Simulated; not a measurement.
# LaMnSbO (P4/nmm): equation of state

An exercise on one series of results from a longer session: the logs are not shown, and one member is left open.

Computed with an electronic-structure code (DFT PBE+U (U_eff = 3.9 eV on Mn 3d), scalar-relativistic, plane waves, PAW, unless a step's input says otherwise).

These runs use a low cutoff (300 eV) and a coarse mesh on purpose, to show what cheap settings give: their numbers aren't properties of the material.

## The system as given

The structure is tetragonal, space group P4/nmm (No. 129). The conventional cell has a = 4.315 Å, b = 4.315 Å, c = 9.702 Å, α = 90.00°, β = 90.00°, γ = 90.00°. Around La (site symmetry 4mm) lie 4 O at 2.43 Å. Around Mn (site symmetry -4m2) lie 4 Sb at 2.81 Å and 4 Mn at 3.05 Å. Sb (site symmetry 4mm) has 4 Mn at 2.81 Å as nearest neighbours. O (site symmetry -4m2) has 4 La at 2.43 Å as nearest neighbours.

As a file:

```
La Mn Sb O
1.0
     4.31497    0.00000    0.00000
     0.00000    4.31497    0.00000
     0.00000    0.00000    9.70165
La Mn Sb O
2 2 2 2
Direct
  0.00000 0.50000 0.88486
  0.50000 0.00000 0.11514
  0.00000 0.00000 0.50000
  0.50000 0.50000 0.50000
  0.50000 0.00000 0.68631
  0.00000 0.50000 0.31369
  0.50000 0.50000 0.00000
  0.00000 0.00000 0.00000
```

This cell comes from an earlier session at PBE+U (U_eff = 3.9 eV on Mn 3d): 22.579 Å³/atom at -0.03 GPa, on a 4×4×2 mesh. The large moments point both ways and cancel.

Volume factors to run: 0.980, 1.020, 0.960, 1.040.

The first run:

The input, input.yaml:

```yaml
crystal:
  lattice:
    - [4.2860095449, 0.0, 0.0]
    - [0.0, 4.2860095449, 0.0]
    - [0.0, 0.0, 9.6365323539]
  atoms:
    - { symbol: La, position: [0.0, 0.5, 0.8848635241] }
    - { symbol: La, position: [0.5, 0.0, 0.1151364759] }
    - { symbol: Mn, position: [0.0, 0.0, 0.5], spin: 4.86 }
    - { symbol: Mn, position: [0.5, 0.5, 0.5], spin: -4.86 }
    - { symbol: Sb, position: [0.5, 0.0, 0.6863099731] }
    - { symbol: Sb, position: [0.0, 0.5, 0.3136900269] }
    - { symbol: O, position: [0.5, 0.5, 0.0] }
    - { symbol: O, position: [0.0, 0.0, 0.0] }
basis:
  ecutwfc: 300
  ecutrho_ratio: 4
kpoints:
  mp_grid: { grid: [4, 4, 2] }
hamiltonian:
  xc: pbe
  hubbard:
    sites:
      - { species: Mn, l: d, u_eff: 3.9, starting_ns: start.occupation_matrices }
    ns_hold: { iters: 6 }
scf:
  occupations: { method: gaussian, width: 0.05 }
  lower_state_search: "off"
output:
  forces: true
  stress: true
  eigenvalues: true
  populations: true
magnetization:
  spin_polarized: true
relax:
  f_tol: 0.01
  max_steps: 40
  cell: { stress_tol: 0.1, fix: [volume] }
```

start.occupation_matrices holds the open shells' occupation matrices from the neighbouring geometry.

Launch:

```bash
$ dft run input.yaml --threads 2 --pin off --max-ram 5120MiB --backend cpu --events-out ev --progress --plain --runs-dir out
```

Steps of the session up to this table: At 0.980 of the relaxed volume; Scaling the volume by 1.020; Volume × 0.960; Volume × 1.040.

One of the session's tables, all rows but one given; the rest of the session is left out.

It belongs to the step «The fit». 

| volume (Å³/atom) | energy (meV/atom) | pressure (GPa) | moment of atom 3 (μB) |
| --- | --- | --- | --- |
| 21.676 | 10.12 | 2.58 | 4.38 |
| 22.128 | 1.00 | 1.21 | 4.40 |
| 22.579 | 0.00 | -0.03 | 4.42 |
| 23.031 | ? | ? | ? |
| 23.482 | 6.40 | -2.00 | 4.45 |

Estimate the missing values for volume (Å³/atom) = 23.031.

Worked estimate for «energy (meV/atom)». A straight line through the neighbours (22.579, 0.00) and (23.482, 6.40) gives 0.00 + (6.40 − 0.00) × (23.031 − 22.579) / (23.482 − 22.579) = 3.20; a parabola fitted to 3 rows on both sides gives 1.80.

The run gave: energy (meV/atom): 0.77; pressure (GPa): -1.08; moment of atom 3 (μB): 4.43. In «energy (meV/atom)» the line misses by +2.43 and the parabola by +1.03.

To keep in mind: Warnings in the runs' records: cutoff below recommended, stability check not made.

Run times: 5 of the runs behind this (inputs of 8 atoms) needed 1.7 to 4.3 min of wall time each (median 3.7 min), on 2 threads of Arm Neoverse N1. The hosts were shared, and the program was a development build.
